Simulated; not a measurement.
Ag:

```
Ag
1.0
     0.00000    2.04275    2.04275
     2.04275    0.00000    2.04275
     2.04275    2.04275    0.00000
Ag
1
Cartesian
  0.0000 0.0000 0.0000
```

* Program: an electronic-structure code
* Task: relaxation of cell and atoms
* Functional: RPBE
* Dispersion: D3(BJ)
* Potentials or basis: built-in PAW
* Cutoff: 420 eV (not typed: the program's choice for these potentials)
* k mesh: 11 × 11 × 11
* Occupations: fermi-dirac, width 0.05 eV
* Spin: no spin polarisation

At the start: volume 17.05 Å³/atom.

Q: Where does the relaxation end?

A: It ends after 5 steps and the volume is 14.20 Å³/atom (-16.7 %); space group Fm-3m (No. 225, to 0.05 Å).

The path:
```tsv
step	energy change (eV)	largest force (eV/Å)	volume (Å³)
1	0.0000	0.0000	17.05
2	-0.2717	0.0000	14.67
3	-0.2798	0.0000	13.97
4	-0.2825	0.0000	14.20
5	-0.2806	0.0000	14.20
```

Final structure:
```
CELL_PARAMETERS angstrom
0.00000 1.92219 1.92219
1.92219 0.00000 1.92219
1.92219 1.92219 0.00000
ATOMIC_POSITIONS crystal
Ag 0.00000 0.00000 0.00000
```

Caveat: the volume moved by over 15 %; the plane-wave basis is chosen anew once the cell has moved, so the energies of steps on either side of that aren't comparable; the volume moved by -17 % from the deposited cell, more than functionals usually miss; the PAW data sets come from PBE, with cores solved anew for the run's functional, which leaves a small shift of forces and pressure.

Time and hardware: the RPBE+D3(BJ) cell relaxation behind this took 1.7 s (wall time) on 2 threads of Arm Neoverse V2, with a peak memory of 0.27 GiB. The command was `dft run input.yaml --threads 2 --pin off --max-ram 5632MiB --backend cpu --events-out ev --progress --plain --runs-dir out`. The host was shared with other jobs. The program was a development build.
